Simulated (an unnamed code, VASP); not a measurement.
# ScAl2 in two plane-wave programs, part 2 of 2

Wanted: the spread between two codes on one cell, functional and k mesh. The cell is taken from a series of runs on this material, whose earlier steps may have relaxed, scaled, displaced or heated it; both programs get it as it stands.

VASP 6.6.1 and the unnamed code.

So far: The starting structure; VASP: relaxation of cell and atoms, r2SCAN with rVV10.

## 3. The unnamed code: relaxation of cell and atoms, r2SCAN with rVV10

Level of this step: the unnamed code beside VASP: Kohn-Sham DFT, plane waves, r2SCAN with rVV10 (unnamed code).

The unnamed code runs on its default PAW (the set named soft_2) files.

The same cell, functional, mesh and smearing now go to the unnamed code, which takes its cutoff from its data sets.

input.yaml reads:

```yaml
crystal:
  lattice:
    - [0.0, 3.7776526849, 3.7776526849]
    - [3.7776526849, 0.0, 3.7776526849]
    - [3.7776526849, 3.7776526849, 0.0]
  atoms:
    - { symbol: Sc, position: [0.5, 0.5, 0.5] }
    - { symbol: Sc, position: [0.75, 0.75, 0.75] }
    - { symbol: Al, position: [0.125, 0.125, 0.125] }
    - { symbol: Al, position: [0.625, 0.125, 0.125] }
    - { symbol: Al, position: [0.125, 0.625, 0.125] }
    - { symbol: Al, position: [0.125, 0.125, 0.625] }
kpoints:
  mp_grid: { grid: [8, 8, 8] }
hamiltonian:
  xc: r2scan
  dispersion: rvv10
scf:
  occupations: { method: gaussian, width: 0.1 }
output:
  forces: true
  stress: true
  eigenvalues: true
relax:
  adjacent_minimum: "off"
  f_tol: 0.005
  max_steps: 60
  cell: { stress_tol: 0.03 }
```

The run is started by

```bash
dft run input.yaml --threads 4 --pin off --max-ram 16384MiB --backend cpu --events-out ev --progress --plain --runs-dir out
```

Numbers of over 12 decimals in the logs are rounded to 6 here.

The log of the run:

```text
Engine: dft, aarch64-unknown-linux-gnu
Pseudopotentials: kind: paw
Pseudopotential: Sc, paw, valence charge 11, recommended cutoff 500 eV (meta_gga), Sc.paw
Pseudopotential: Al, paw, valence charge 3, recommended cutoff 500 eV (meta_gga), Al.paw
Functional definition: r2SCAN+rVV10
  parameter k0 = 0.174
  parameter k1 = 0.065
  parameter a1 = 4.9479
  exchange = r2scan_x(k0 = k0, k1 = k1, a1 = a1)
  correlation = r2scan_c + rvv10(11.95, 0.0093)
Crystal: 6 atoms, lattice volume = 107.819 Å³
Basis set: ecut = 500 eV, 2733 PW (Γ), exchange–correlation on 180×180×180 points (64 copies of the dense FFT grid, shifted against one another)
Bands: 23, of which v1, the nominal top of the filled ones, is band 17 counted from 1 (16 counted from 0)
Symmetry: 48 space group operations
Space group: Fd-3m (ITA 227), of the structure as read, at distance tolerance 4.8e-5 Å
k-points: 29 of 512
Non-local potential: Sc, projectors of the file, l = 0: 3, l = 1: 2, l = 2: 3, l = 3: 1
Non-local potential: Al, projectors of the file, l = 0: 2, l = 1: 2, l = 2: 1
PAW form: soft (Blöchl's): semilocal exchange-correlation on the pseudo side does not see the compensation charge
rVV10 density: all electrons in the spheres
PAW frozen core: Sc, regenerated for the run's functional (the file was generated under x = pbe(κ = 0.804, μ = 0.219515), c = pbe(β = 0.066725))
PAW frozen core: Al, regenerated for the run's functional (the file was generated under x = pbe(κ = 0.804, μ = 0.219515), c = pbe(β = 0.066725))
PAW one-centre angular grid: Sc, 590 points (default); XC on 160 Gauss nodes
PAW one-centre angular grid: Al, 302 points (default); XC on 160 Gauss nodes
Initial density: superposition of atomic densities (neutral atoms: chi_scale 0, normalization atom), corrected by the library's trained network
Initial wavefunctions: pseudopotential atomic-orbital guess
Functional: x = r2scan, c = r2scan + rvv10(b = 11.95, C = 0.0093); τ floored in thin density (d = 2e-4 eV/Å³)
SCF iter   1: F=—  HF=-6442.889434 eV  |F-HF|=—  |Δ(HF+E_count)|=         —  Δρ=9.92e-3  dr2=1.56e-1  dr2_τ=3.10e-2  ethr=1.77e-3  ⟨swp⟩=6.4  Hψ=3468  notcnv=0
preconditioner: auto → Kerker (q_TF=auto, 2.251 Å⁻¹)  [metal: Δε(μ)=0.063 eV  Ē_g=5.516 eV  σ=0.100 eV  W_gap=0.33  n_scr=14 (ndim 8)  ℏωp=15.2 eV  f_vac=0.000  D(μ)=4.53/eV (n_scr^D=26)]
SCF iter   2: F=—  HF=-6442.937662 eV  |F-HF|=—  |Δ(HF+E_count)|=   4.82e-2  Δρ=3.08e-3  dr2=1.27e-2  dr2_τ=1.23e-3  ethr=4.59e-4  ⟨swp⟩=3.3  Hψ=1531  notcnv=0  defer=31
SCF iter   3: F=—  HF=-6442.936187 eV  |F-HF|=—  |Δ(HF+E_count)|=   1.47e-3  Δρ=1.22e-3  dr2=1.36e-3  dr2_τ=9.97e-5  ethr=3.74e-5  ⟨swp⟩=2.6  Hψ=988  notcnv=0  defer=31
SCF iter   4: F=—  HF=-6442.936446 eV  |F-HF|=—  |Δ(HF+E_count)|=   2.58e-4  Δρ=2.92e-4  dr2=9.76e-5  dr2_τ=9.10e-7  ethr=3.99e-6  ⟨swp⟩=2.0  Hψ=1076  notcnv=0  defer=31
SCF iter   5: F=—  HF=-6442.936506 eV  |F-HF|=—  |Δ(HF+E_count)|=   6.02e-5  Δρ=3.69e-5  dr2=7.38e-7  dr2_τ=9.91e-8  ethr=2.87e-7  ⟨swp⟩=3.0  Hψ=1115  notcnv=0  defer=31
SCF iter   6: F=-6442.936507 eV  HF=-6442.936507 eV  |F-HF|=3.08e-8  |Δ(HF+E_count)|=   8.95e-7  Δρ=7.04e-6  dr2=7.82e-8  dr2_τ=1.24e-9  ethr=2.94e-10  ⟨swp⟩=9.2  Hψ=3231  notcnv=0
SCF 1 converged in 6 iterations: F = -6442.936507 eV  dr2 = 7.82e-8
  greatest PAW one-centre occupation: 0.998 electrons in one spin orbital (limit 2), on the Sc atom at site 1 (counted from 0), in its partial waves of l = 0
relax step   1: F+E_penalty+E_count = -6442.93650669 eV  Δ(F+E_penalty+E_count) = +0.000e0 eV  max|allowed force component| = 1.735e-17 eV/Å  Δτ_max = 0.0000 Å  P = -0.448 GPa  Ω = 107.819 Å³  (6 SCF iters, dr2 threshold 1.00e-7 eV, accepted)
[...]
relax step   2: F+E_penalty+E_count = -6442.93730493 eV  Δ(F+E_penalty+E_count) = -7.982e-4 eV  max|allowed force component| = 3.007e-17 eV/Å  Δτ_max = 0.0000 Å  P = +0.170 GPa  Ω = 107.125 Å³  energy of the carried Pulay correction = +1.890e-4 eV  (4 SCF iters, dr2 threshold 5.01e-7 eV, accepted)
[...]
relax step   3: F+E_penalty+E_count = -6442.93735300 eV  Δ(F+E_penalty+E_count) = -4.807e-5 eV  max|allowed force component| = 4.626e-17 eV/Å  Δτ_max = 0.0000 Å  P = -0.001 GPa  Ω = 107.315 Å³  energy of the carried Pulay correction = +1.371e-4 eV  (3 SCF iters, dr2 threshold 7.20e-8 eV, accepted)
[...]
relax step   4: F+E_penalty+E_count = -6442.93721495 eV  Δ(F+E_penalty+E_count) = +1.381e-4 eV  max|allowed force component| = 4.221e-17 eV/Å  Δτ_max = 0.0000 Å  P = -0.001 GPa  Ω = 107.315 Å³  stress off target by 1.30e-3 GPa  SCF on the basis re-selected at this cell (its energy is not comparable with the rows above)  (5 SCF iters)
basis re-selected at this cell: Δ(F+E_penalty+E_count) = +1.381e-4 eV, ΔP = -0.000 GPa vs the last step (what re-selecting the basis moved, of the pressure what is left beyond the Pulay correction that the steps carried, after the strain that the cell walked since its last selection, with what the two solves' SCF thresholds leave and, on support functions, any second-order correction that the steps lacked; it is no m [...]
SCF converged after 5 iterations
Free energy (F): -6442.937215 eV
Harris-Foulkes:  -6442.937215 eV  (|F-HF|=2.73e-12)
Internal energy: -6442.913443 eV  (E = F + TS)
E sigma→0 (E₀):  -6442.925329 eV
Entropy (-TS):   -0.023772 eV (-3.962 meV/atom)
Fermi energy:    9.115518 eV
--- Per-component energies (eV) ---
  E_band       = -311.338568
  E_kinetic    = 618.002463
  E_local      = -1937.665099  (includes V_loc(G=0)·N_el)
  E_nonlocal   = 202.214466
  E_hartree    = 725.279598
  E_xc         = -346.660655
  E_vxc        = -410.231445  (∫ρ·V_xc dr)
  E_paw        = -3821.345878  (= ΣΔE_a)
  E_vpaw       = -257.415935  (= ΣTr[D̂ρ^β])
  E_aug_tail   = 0.000003  (compensation charges beyond the density's cutoff)
  E_vtau       = 23.197741  (kinetic-family band-sum trace: ∫τ·v_τ [+ j·A + Jᵃ·Aᵃ] dr)
  E_ewald      = -1882.020924
  E_core_change = -0.717416  (= ΣΔE_core)
  E_smearing   = -0.023772  (= −TS)
  E_closure    = -0.000000  (closes the sum)
  Σ components = -6442.937215   (vs F -6442.937215, Δ=0.00e0)
--- Forces (eV/Å), atoms counted from 1 ---
  atom   1  Sc    -0.00000000     0.00000000     0.00000000
  atom   2  Sc     0.00000000    -0.00000000    -0.00000000
  atom   3  Al    -0.00000000     0.00000000    -0.00000000
  atom   4  Al    -0.00000000     0.00000000     0.00000000
  atom   5  Al    -0.00000000     0.00000000    -0.00000000
  atom   6  Al    -0.00000000     0.00000000     0.00000000
  max |Σ_I F_I| component: 9.25e-18 eV/Å
--- Stress (GPa, compression-positive) ---
       -0.001298      -0.000000      -0.000000
       -0.000000      -0.001298      -0.000000
       -0.000000      -0.000000      -0.001298
  P = ⅓ Tr σ = -0.0013 GPa (-0.013 kbar)
--- Band table (eV; the first three rows and the last of 29) ---
  k-point 0: bands = [... 13 lower, 6.6206, 6.6206, 6.6206, 7.2853, 7.2853, 9.5425, 11.3577, 11.3577, ... 2 higher]
  k-point 1: bands = [... 13 lower, 6.7587, 6.7587, 7.5681, 7.6035, 7.6035, 9.9931, 11.0150, 11.3854, ... 2 higher]
  k-point 2: bands = [... 13 lower, 6.8801, 6.8801, 8.2016, 8.2016, 8.6044, 10.2755, 11.0556, 11.4280, ... 2 higher]
  k-point 28: bands = [... 13 lower, 7.3937, 7.4649, 7.4649, 9.6170, 9.6170, 10.2830, 10.2830, 11.1782, ... 2 higher]
--- Relaxed structure (3 steps of the walk, 3 accepted, 1 SCFs on fresh bases) ---
  F+E_penalty+E_count = -6442.93721495 eV   max|allowed force component| = 4.221e-17 eV/Å   (the final SCF, on the basis selected at the relaxed cell)
  cell:  # Å, volume = 107.3146 Å³
    - [0, 3.771750, 3.771750]
    - [3.771750, 0, 3.771750]
    - [3.771750, 3.771750, 0]
  atoms:
    - { symbol: Sc, position: [0.500000, 0.500000, 0.500000] }
    - { symbol: Sc, position: [0.75, 0.75, 0.75] }
    - { symbol: Al, position: [0.125000, 0.125000, 0.125000] }
    - { symbol: Al, position: [0.625, 0.125, 0.125] }
    - { symbol: Al, position: [0.125, 0.625, 0.125] }
    - { symbol: Al, position: [0.125000, 0.125000, 0.625] }
```

Elapsed: 11 s, on 4 threads of Arm Neoverse V2, shared host; peak memory 0.87 GiB.

Reading the cycles: dr2 is the Hartree energy of the density residual (eV), the measure of convergence; HF is the Harris–Foulkes estimate of the energy, which meets the free energy F at convergence.

## 4. Side by side

Known differences besides the potentials themselves: VASP keeps PBE cores, the unnamed code makes them for the functional; the cutoff is 500 eV in the unnamed code and 550 eV in VASP; the unnamed code adds a Pulay correction to the stress that steers its cell, VASP none. Total energies have different zeros and are not compared.

Both answers:

```
                                         quantity  unnamed   VASP  difference
                                      volume (Å³)  107.31  107.35     -0.03 %
edge a after relaxation, in the typed setting (Å)   5.334   5.335     -0.01 %
```

## 5. What came out

- difference in volume (relaxation of cell and atoms, r2SCAN with rVV10): -0.032 %

What this shows: The difference in volume is -0.032 % (relaxation of cell and atoms, r2SCAN with rVV10), within the 1.2 % picked in this series as the mark of a large difference, as far as the stopping tolerances let one tell. 1 further pair of this series is not shown here. How closely two codes agree says nothing of how well the functional describes the real material.

[Lines on the potential files, build, host, timing and source positions are cut from VASP's logs without a mark.]

[Logs are printed without paths, hosts, clocks, repeated set-up lines and the standing remarks that a program may print on its own settings, such as how far it seeks lower states.]

[Hosts, paths, dates, database ids (printed as entryN), source tags and the programs' standing remarks are cut or masked in the printed files.]

[VASP runs that did not converge can be left out without a line of their own.]
